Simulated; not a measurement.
Ca2CuCl2O2:

```
Cu Ca Cl O
1.0
    -1.93300    1.93300    7.48750
     1.93300   -1.93300    7.48750
     1.93300    1.93300   -7.48750
Cu Ca Cl O
1 2 2 2
Direct
  0.00000 0.00000 0.00000
  0.60430 0.60430 0.00000
  0.39570 0.39570 0.00000
  0.81740 0.81740 0.00000
  0.18260 0.18260 0.00000
  0.00000 0.50000 0.50000
  0.50000 0.00000 0.50000
```

- Program: an electronic-structure code
- Task: single point
- Functional: PBE
- Potentials or basis: built-in PAW
- Cutoff: 420 eV (not typed: the program's choice for these potentials)
- k mesh: 10 × 10 × 10
- Occupations: fermi-dirac, width 0.05 eV
- Spin: no spin polarisation

On this cell: pressure 2.0 GPa; largest force 0.085 eV/Å; band gap on the k mesh none (metal or under the smearing width).

The same run follows on a disturbed copy (atoms moved at random, drawn with an rms of 0.05 Å):

```
Cu Ca Cl O
1.0
    -1.93300    1.93300    7.48750
     1.93300   -1.93300    7.48750
     1.93300    1.93300   -7.48750
Cu Ca Cl O
1 2 2 2
Direct
  0.00648 0.99829 0.00258
  0.59943 0.60787 0.00744
  0.40052 0.39428 0.00421
  0.81256 0.82558 0.00692
  0.18984 0.18680 0.01218
  0.99735 0.48248 0.47499
  0.50298 0.00193 0.50851
```

Problem. What changes?

Solution. The energy (extrapolated to zero smearing) moves by +12.0 meV/atom; pressure 2.6 GPa; largest force 1.401 eV/Å; band gap on the k mesh none (metal or under the smearing width).

Forces in eV/Å, atoms in the order of the input:
```
Cu  -0.842 -0.121 -0.096
Ca  -0.125  0.036  0.594
Ca  -0.015 -0.026 -0.336
Cl  -0.091  0.078  0.101
Cl  -0.011 -0.064  0.016
O    1.370  0.188 -0.221
O   -0.286 -0.091 -0.058
```

Stress tensor (GPa, compression positive):
```
 2.34 -0.01 -0.09
-0.01  2.04  0.04
-0.09  0.04  3.46
```

Caveats: an odd number of electrons without spin polarisation forces a metal; a magnetic or distorted state may lie lower; the run has no spin polarisation; semilocal functionals often make such compounds metallic where correlation or magnetic order opens a gap, which also shifts bond lengths.

Run times: of two timed runs behind this (PBE single point; inputs of 7 atoms), the shorter took 21 s of wall time and the longer 86 s, on 4 threads of Intel Xeon Platinum 8259CL (Skylake/Cascade Lake). Launch command: `dft run input.yaml --threads 4 --pin off --max-ram 10240MiB --backend cpu --events-out ev --progress --plain --runs-dir out`. The hosts were shared, and the program was a development build.
